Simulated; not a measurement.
# Ba2IrO4 (I4/mmm): band structure with PBEsol

Aim: the band structure of Ba2IrO4 with PBEsol.

All numbers are computed with an electronic-structure code; they aren't measurements. Logs are shortened: lines on timing, memory, paths and dates and some standing lists are left out, and cuts for length are marked.

### 1 The crystal as given

The structure is tetragonal, space group I4/mmm (No. 139). Conventional cell: a = 4.033 Å, b = 4.033 Å, c = 13.437 Å, α = 90.00°, β = 90.00°, γ = 90.00°. Ir (site symmetry 4/mmm) is surrounded by 6 O at 2.02 to 2.07 Å. Ba (site symmetry 4mm) has 9 O at 2.70 to 2.85 Å as nearest neighbours. O (site symmetry mmm) is surrounded by 2 Ir at 2.02 Å. Around O (site symmetry 4mm) lie 1 Ir at 2.07 Å.

The cell is a database's computed one.

### 2 Band structure, PBEsol

The input, input.yaml:

```yaml
crystal:
  lattice:
    - [-2.01653965, 2.01653965, 6.71838265]
    - [2.01653965, -2.01653965, 6.71838265]
    - [2.01653965, 2.01653965, -6.71838265]
  atoms:
    - { symbol: Ir, position: [0.0, 0.0, 0.0] }
    - { symbol: Ba, position: [0.64509312, 0.64509312, 0.0] }
    - { symbol: Ba, position: [0.35490688, 0.35490688, 0.0] }
    - { symbol: O, position: [0.0, 0.5, 0.5] }
    - { symbol: O, position: [0.84579416, 0.84579416, 0.0] }
    - { symbol: O, position: [0.15420584, 0.15420584, 0.0] }
    - { symbol: O, position: [0.5, 0.0, 0.5] }
hamiltonian:
  xc: pbesol
  pseudopotentials: { kind: paw }
kpoints:
  mp_grid: { grid: [9, 9, 9] }
  band_path:
    path:
      - [[0.0, 0.0, 0.0], [0.0, 0.0, 0.5], [-0.0450457751, 0.0450457751, 0.5], [-0.2725228876, 0.2725228876, 0.2725228876], [0.0, 0.0, 0.0], [0.5, 0.5, -0.5], [0.2725228876, 0.7274771124, -0.2725228876], [0.0, 0.5, 0.0], [0.25, 0.25, 0.25], [0.5, 0.5, -0.0450457751], [0.5, 0.5, -0.5]]
      - [[0.0, 0.0, 0.5], [0.25, 0.25, 0.25]]
    npoints: 10
scf:
  occupations: { method: fermi_dirac, width: 0.05 }
  n_extra_bands: 17
output:
  forces: true
  stress: true
  eigenvalues: true
  fatbands: true
  write_density: true
  write_potential: true
  elf: true
  volumetric_format: npy
```

Potentials or basis: built-in PAW.

The run is started by

```sh
$ dft run input.yaml --threads 4 --pin off --max-ram 11264MiB --backend cpu --events-out ev --progress --plain --runs-dir out
```

The program printed:

```text
Warning: RAYON_NUM_THREADS=4 ignored (pool sized by the plan → 4); use --threads N
basis.fft_grid_basis auto: the FFT boxes are laid along the combinations [[1, -1, 0], [0, 1, 0], [1, 0, 1]] of the cell's own vectors, 5.704, 7.299 and 4.033 Å long. The dense box has 40×50×27 points. Along the cell's own vectors, as sized, it would have 50×50×50, 2.31 times as many. Of the 16 symmetry operations that the crystal satisfies within crystal.symmetry.tolerance (time reversal apart; of a slab, those that keep its plane) the dense box along the cell's own vectors carries 16, and the one as laid loses 14 of those. basis.fft_grid_basis: typed keeps the cell's own vectors: state it where this run's energies or levels are differenced outside the engine with another run's, or held beside a run that keeps those vectors. Those combinations have planes normal to reciprocal vector 3, as the cell's own vectors have. Each planar average written beside output.write_density, output.write_potential has a row for each plane of the box: 27. The volumetric files lie along those combinations, not along the cell's own vectors: a cube or XSF file states them, and fields.json those of NumPy files.
scf.n_extra_bands = 17 over 31 filled bands (N_el = 61.0): the run solves 48 bands
Engine: dft, aarch64-unknown-linux-gnu
Pseudopotentials: kind: paw
Pseudopotential: Ir, paw, valence charge 17, recommended cutoff 420 eV (normal), Ir.paw
Pseudopotential: Ba, paw, valence charge 10, recommended cutoff 420 eV (normal), Ba.paw
Pseudopotential: O, paw, valence charge 6, recommended cutoff 420 eV (normal), O.paw
Functional definition: PBEsol
  exchange = pbesol_x
  correlation = pbesol_c
Crystal: 7 atoms, lattice volume = 109.279 Å³
Basis set: ecut = 420 eV, 2163 PW (Γ), FFT grids on a1−a2, a2, a1+a3, exchange–correlation on 80×100×54 points (8 copies of the dense FFT grid, shifted against one another)
Bands: 48, of which v1, the nominal top of the filled ones, is band 31 counted from 1 (30 counted from 0)
Symmetry: 16 space group operations
Space group: I4/mmm (ITA 139), of the structure as read, at distance tolerance 4.8e-5 Å
k-points: 75 of 729
Non-local potential: Ir, projectors of the file, l = 0: 3, l = 1: 2, l = 2: 2, l = 3: 1
Non-local potential: Ba, projectors of the file, l = 0: 3, l = 1: 2, l = 2: 2, l = 3: 2
Non-local potential: O, projectors of the file, l = 0: 2, l = 1: 2, l = 2: 1
PAW form: soft (Blöchl's): semilocal exchange-correlation on the pseudo side does not see the compensation charge
PAW frozen core: Ir, regenerated for the run's functional, and the local potential with it (the file was generated under x = pbe(κ = 0.804, μ = 0.2195149727645171), c = pbe(β = 0.06672455060314922))
PAW frozen core: Ba, regenerated for the run's functional, and the local potential with it (the file was generated under x = pbe(κ = 0.804, μ = 0.2195149727645171), c = pbe(β = 0.06672455060314922))
PAW frozen core: O, regenerated for the run's functional, and the local potential with it (the file was generated under x = pbe(κ = 0.804, μ = 0.2195149727645171), c = pbe(β = 0.06672455060314922))
PAW one-centre angular grid: Ir, 590 points (default); XC on 64 Gauss nodes
PAW one-centre angular grid: Ba, 194 points (default); XC on 64 Gauss nodes
PAW one-centre angular grid: O, 110 points (default); XC on 64 Gauss nodes
Initial density: superposition of atomic densities (neutral atoms: chi_scale 0, normalization atom), corrected by the library's trained network
Initial wavefunctions: pseudopotential atomic-orbital guess
Functional: x = pbesol(κ = 0.804, μ = 0.12345679012345678), c = pbesol(β = 0.046)
SCF iter   1: F=—  HF=-25771.374536 eV  |F-HF|=—  |Δ(HF+E_count)|=         —  Δρ=1.64e-2  dr2=2.48e-1  ethr=1.77e-3  ⟨swp⟩=6.8  Hψ=16758  notcnv=0  defer=494
preconditioner: auto → LDOS  [metal: Δε(μ)=0.003 eV  Ē_g=14.000 eV  σ=0.050 eV  W_gap=0.01  n_scr=32 (ndim 8)  ℏωp=24.9 eV  f_vac=0.018  D(μ)=4.39/eV (n_scr^D=32)  β→1.0]
SCF iter   2: F=—  HF=-25771.337442 eV  |F-HF|=—  |Δ(HF+E_count)|=   3.71e-2  Δρ=1.10e-2  dr2=9.22e-2  ethr=4.07e-4  ⟨swp⟩=2.7  Hψ=6702  notcnv=0  defer=757
SCF iter   3: F=—  HF=-25771.316974 eV  |F-HF|=—  |Δ(HF+E_count)|=   2.05e-2  Δρ=2.99e-3  dr2=1.07e-2  ethr=1.51e-4  ⟨swp⟩=2.2  Hψ=5441  notcnv=0  defer=757
SCF iter   4: F=—  HF=-25771.315604 eV  |F-HF|=—  |Δ(HF+E_count)|=   1.37e-3  Δρ=1.67e-3  dr2=4.07e-3  ethr=1.76e-5  ⟨swp⟩=2.2  Hψ=4155  notcnv=0  defer=757
SCF iter   5: F=—  HF=-25771.314971 eV  |F-HF|=—  |Δ(HF+E_count)|=   6.33e-4  Δρ=7.24e-4  dr2=9.14e-4  ethr=6.67e-6  ⟨swp⟩=2.5  Hψ=4529  notcnv=0  defer=757
SCF iter   6: F=—  HF=-25771.314753 eV  |F-HF|=—  |Δ(HF+E_count)|=   2.18e-4  Δρ=1.89e-4  dr2=6.18e-5  ethr=1.50e-6  ⟨swp⟩=2.1  Hψ=4586  notcnv=0  defer=757
SCF iter   7: F=—  HF=-25771.314756 eV  |F-HF|=—  |Δ(HF+E_count)|=   3.00e-6  Δρ=6.86e-5  dr2=6.16e-6  ethr=1.01e-7  ⟨swp⟩=1.6  Hψ=3853  notcnv=0  defer=757
SCF iter   8: F=—  HF=-25771.314755 eV  |F-HF|=—  |Δ(HF+E_count)|=   8.02e-7  Δρ=2.91e-5  dr2=9.17e-7  ethr=1.01e-8  ⟨swp⟩=2.1  Hψ=4889  notcnv=0  defer=757
SCF iter   9: F=-25771.314755 eV  HF=-25771.314755 eV  |F-HF|=3.40e-8  |Δ(HF+E_count)|=   2.27e-7  Δρ=8.13e-6  dr2=5.58e-8  ethr=1.64e-10  ⟨swp⟩=23.7  Hψ=34751  notcnv=0
SCF 1 converged in 9 iterations: F = -25771.314755 eV  dr2 = 5.58e-8
NSCF: frozen V_eff on 112 k-points
SCF converged after 9 iterations
Free energy (F): -25771.314755 eV
Harris-Foulkes:  -25771.314755 eV  (|F-HF|=3.40e-8)
Internal energy: -25771.278222 eV  (E = F + TS)
E sigma→0 (E₀):  -25771.296489 eV
Entropy (-TS):   -0.036532 eV (-5.219 meV/atom)
Fermi energy:    11.748053 eV
--- Per-component energies (eV) ---
  E_band       = -265.806670
  E_kinetic    = 1656.419373
  E_local      = -4624.529503  (includes V_loc(G=0)·N_el)
  E_nonlocal   = 386.101653
  E_hartree    = 1855.191490
  E_xc         = -892.042482
  E_vxc        = -945.481015  (∫ρ·V_xc dr)
  E_paw        = -19977.268576  (= ΣΔE_a)
  E_vpaw       = -448.700089  (= ΣTr[D̂ρ^β])
  E_aug_tail   = 0.009793  (compensation charges beyond the density's cutoff)
  E_ewald      = -4175.869273
  E_core_change = 0.709303  (= ΣΔE_core)
  E_smearing   = -0.036532  (= −TS)
  E_closure    = -0.000000  (closes the sum)
  Σ components = -25771.314755   (vs F -25771.314755, Δ=0.00e0)
--- Forces (eV/Å), atoms counted from 1 ---
  atom   1  Ir     0.00000000     0.00000000     0.00000000
  atom   2  Ba     0.00000000     0.00000000    -0.15604784
  atom   3  Ba     0.00000000     0.00000000     0.15604784
  atom   4  O      0.00000000    -0.00000000     0.00000000
  atom   5  O     -0.00000000    -0.00000000     0.15174346
  atom   6  O     -0.00000000    -0.00000000    -0.15174346
  atom   7  O      0.00000000     0.00000000    -0.00000000
  max |Σ_I F_I| component: 2.78e-17 eV/Å
--- Stress (GPa, compression-positive) ---
       -5.235043       0.000000       0.000000
        0.000000      -5.235043       0.000000
        0.000000       0.000000      -5.664899
  P = ⅓ Tr σ = -5.3783 GPa (-53.783 kbar)
--- Band table (eV; the first three rows and the last of 75) ---
  k-point 0: bands = ["-81.5926", "-38.4846", "-38.4846", "-38.2833", "-14.8686", "-14.6513", "-7.7082", "-6.9730", "-5.5280", "-5.2652", "-0.1778", "0.0712", "0.0712", "0.2201", "0.2201", "0.3635", "6.6291", "6.6291", "6.6404", "7.4067", "7.9429", "7.9429", "8.0012", "8.5827", "8.5827", "8.6032", "9.5516", "9.7576", "9.7576", "10.8803", "10.8803", "11.3448", "13.1073", "14.4199", "14.9457", "15.3359", "16.0504", "17.1209", "17.1209", "17.2578", "17.9410", "18.6259", "18.8440", "19.8936", "19.8936", "20.7204", "20.7383", "21.0286"]
  k-point 1: bands = ["-81.5926", "-38.4854", "-38.4853", "-38.2832", "-14.8398", "-14.6431", "-7.6111", "-6.9438", "-5.5775", "-5.3142", "-0.2350", "-0.0378", "0.1821", "0.1983", "0.3307", "0.3618", "6.1314", "6.1693", "6.5522", "6.9002", "7.3299", "7.5129", "8.1339", "8.4499", "8.7373", "9.3052", "9.6630", "9.7122", "9.7292", "10.8176", "10.8779", "12.3383", "13.5069", "14.7049", "15.5249", "15.7663", "16.3663", "17.1749", "17.2236", "17.7262", "18.1278", "18.5747", "19.0125", "19.6684", "20.1829", "20.5910", "20.6904", "20.9549"]
  k-point 2: bands = ["-81.5926", "-38.4873", "-38.4872", "-38.2829", "-14.7689", "-14.6239", "-7.3489", "-6.8665", "-5.6521", "-5.3819", "-0.3546", "-0.2984", "0.1441", "0.2277", "0.3900", "0.3921", "5.0867", "5.1157", "6.0646", "6.3418", "6.8736", "6.9057", "8.3166", "8.6159", "8.8658", "9.3272", "9.6403", "9.7754", "10.8024", "11.0474", "11.1121", "14.1426", "14.1740", "15.2600", "16.3173", "16.9037", "17.0955", "17.3986", "17.4956", "17.6037", "18.3763", "19.1074", "19.2281", "19.7254", "20.1920", "20.6973", "20.7497", "20.8404"]
  k-point 74: bands = ["-81.5925", "-38.4854", "-38.4845", "-38.2832", "-14.7792", "-14.7252", "-7.6807", "-6.9567", "-5.5523", "-5.2329", "-0.2925", "-0.0179", "-0.0142", "0.3173", "0.3561", "0.4138", "6.1656", "6.4093", "6.6007", "7.1400", "7.7722", "7.8232", "7.9904", "8.3174", "8.6139", "9.1805", "9.3582", "9.6325", "9.7912", "11.0317", "11.0360", "11.7680", "13.5204", "13.9624", "15.8228", "15.9285", "16.5791", "17.0755", "17.3273", "17.9209", "18.2139", "18.8441", "19.0560", "19.2364", "19.6982", "20.1575", "20.4777", "20.6769"]
```

It took 19 s on 4 threads of Arm Neoverse V1, shared host; peak memory 0.72 GiB.

Results:

```
Free energy            : -25771.3148 eV
Pressure               : -5.4 GPa
Largest force          : 0.156 eV/Å
Band gap on the k mesh : none (metal or under the smearing width)
```

Forces on the atoms (eV/Å):
```
Ir   0.000  0.000  0.000
Ba   0.000  0.000 -0.156
Ba   0.000  0.000  0.156
O    0.000  0.000  0.000
O    0.000  0.000  0.152
O    0.000  0.000 -0.152
O    0.000  0.000  0.000
```

Levels at the corners of the path, in eV from the Fermi level:
| point | band 29 | band 30 | band 31 | band 32 | band 33 | band 34 |
| --- | --- | --- | --- | --- | --- | --- |
| Γ | -1.99 | -0.87 | -0.87 | -0.40 | 1.36 | 2.67 |
| X | 0.35 | 0.36 | 0.43 | 2.80 | 3.27 | 3.91 |
| Y | 0.32 | 0.32 | 0.39 | 2.83 | 3.26 | 3.92 |
| S | -0.93 | -0.28 | -0.08 | 0.55 | 3.53 | 4.13 |
| Γ | -1.99 | -0.87 | -0.87 | -0.40 | 1.36 | 2.67 |
| Z | -1.89 | -0.68 | -0.68 | -0.40 | 1.46 | 1.98 |
| S1 | -0.93 | -0.28 | -0.08 | 0.55 | 3.53 | 4.13 |
| N | -0.94 | -0.24 | -0.07 | 0.56 | 3.65 | 4.27 |
| P | 0.35 | 0.35 | 0.47 | 3.26 | 3.27 | 3.27 |
| Y1 | 0.32 | 0.32 | 0.39 | 2.83 | 3.26 | 3.92 |
| Z | -1.89 | -0.68 | -0.68 | -0.40 | 1.46 | 1.98 |
| X | 0.35 | 0.36 | 0.43 | 2.80 | 3.27 | 3.91 |
| P | 0.35 | 0.35 | 0.47 | 3.26 | 3.27 | 3.27 |

Caveat: the pressure holds a Pulay correction of +0.5 GPa for the finite cutoff; spin-orbit coupling is left out, which moves the levels of the heavy elements; an odd number of electrons without spin polarisation forces a metal; a magnetic or distorted state may lie lower; the PAW data sets come from PBE, with cores solved anew for the run's functional, which leaves a small shift of forces and pressure.

### 3 The reference run

An earlier run on the cell as given: functional PBEsol; potentials or basis built-in PAW; cutoff 420 eV (not typed: the program's choice for these potentials); k mesh 9 × 9 × 9; occupations fermi-dirac, width 0.05 eV; no spin polarisation.

* Pressure: -5.4 GPa
* Largest force: 0.156 eV/Å
* Band gap on the k mesh: none (metal or under the smearing width)
